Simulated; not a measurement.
Input and command of a plane-wave DFT calculation:

```yaml
crystal:
  lattice:
    - [4.098, 0.0, 0.0]
    - [0.0, 4.098, 0.0]
    - [0.0, 0.0, 4.098]
  atoms:
    - { symbol: Rb, position: [0.4847486579, 0.5, 0.5] }
    - { symbol: Au, position: [0.0, 0.0, 0.0] }
basis:
  ecutwfc: 420
kpoints:
  mp_grid: { grid: [8, 8, 8] }
hamiltonian:
  xc: lda
scf:
  occupations: { method: gaussian, width: 0.03 }
output:
  forces: true
  stress: true
  eigenvalues: true
```

```bash
dft run input.yaml --threads 1 --pin off --max-ram 2560MiB --backend cpu --events-out ev --progress --plain --runs-dir out
```

Processor: Arm Neoverse V1, 1 thread, on a host shared with other jobs.

Task: How long does it run, and how much memory does it take?

Result: About 8.5 s on 1 thread of Arm Neoverse V1, on a shared host, peak memory 0.37 GiB. It solves 18 bands at 75 k points (the mesh reduced by symmetry) with about 1357 plane waves, in 6 SCF iterations.
